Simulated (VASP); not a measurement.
The system is LaGe3Rh.

```xyz
5
Lattice="-2.2161 2.2161 5.0507 2.2161 -2.2161 5.0507 2.2161 2.2161 -5.0507" Properties=species:S:1:pos:R:3 pbc="T T T"
La    0.0000    0.0000    5.8455
Rh    0.0000    0.0000    2.4130
Ge    0.0000    0.0000    0.0038
Ge    0.0000    2.2161    3.4539
Ge    2.2161    0.0000    3.4539
```

The cell is a database's computed one.

- Program: VASP 6.6.1
- Task: relaxation of cell and atoms
- Functional: revPBE
- Potentials or basis: VASP PAW PBE potentials, release 64 (La, Rh_pv, Ge_d)
- Cutoff: 600 eV
- k mesh: 7 × 7 × 7
- Occupations: fermi-dirac, width 0.05 eV
- Spin: no spin polarisation

At the start: pressure 3.7 GPa; volume 19.84 Å³/atom.

Q: Where does the relaxation end?

A: Over 8 steps the energy falls by 7.8 meV/atom and the volume is 20.55 Å³/atom (+3.6 %); space group I4mm (No. 107, to 0.05 Å).

Step by step:
| step | energy change (eV) | largest force (eV/Å) | pressure (GPa) | volume (Å³) |
| --- | --- | --- | --- | --- |
| 1 | 0.0000 | 0.1345 | 3.68 | 99.22 |
| 2 | -0.0093 | 0.1241 | -2.81 | 105.90 |
| 3 | -0.0389 | 0.0372 | -0.02 | 102.69 |
| 4 | -0.0389 | 0.0349 | 0.05 | 102.62 |
| 5 | -0.0390 | 0.0159 | 0.05 | 102.64 |
| 6 | -0.0390 | 0.0200 | 0.03 | 102.65 |
| 7 | -0.0390 | 0.0218 | 0.05 | 102.66 |
| 8 | -0.0391 | 0.0047 | -0.01 | 102.77 |

Final structure:
```xyz
5
Lattice="-2.2436 2.2436 5.1042 2.2436 -2.2436 5.1042 2.2436 2.2436 -5.1042" Properties=species:S:1:pos:R:3 pbc="T T T"
La    0.0000    0.0000    5.9092
Rh    0.0000    0.0000    2.4371
Ge    0.0000    0.0000    0.0049
Ge    0.0000    2.2436    3.4898
Ge    2.2436    0.0000    3.4898
```

Caveat: the PAW data sets were made with another functional, which shifts forces and pressure a little.

Time and hardware: the revPBE cell relaxation behind this (5 atoms in its input) needed 13 min of wall time on one MPI rank of Intel Xeon 6975P-C (Granite Rapids). Launch command: `mpirun -np 1 vasp_std > vasp.out`. The host was shared, so the time is rough.
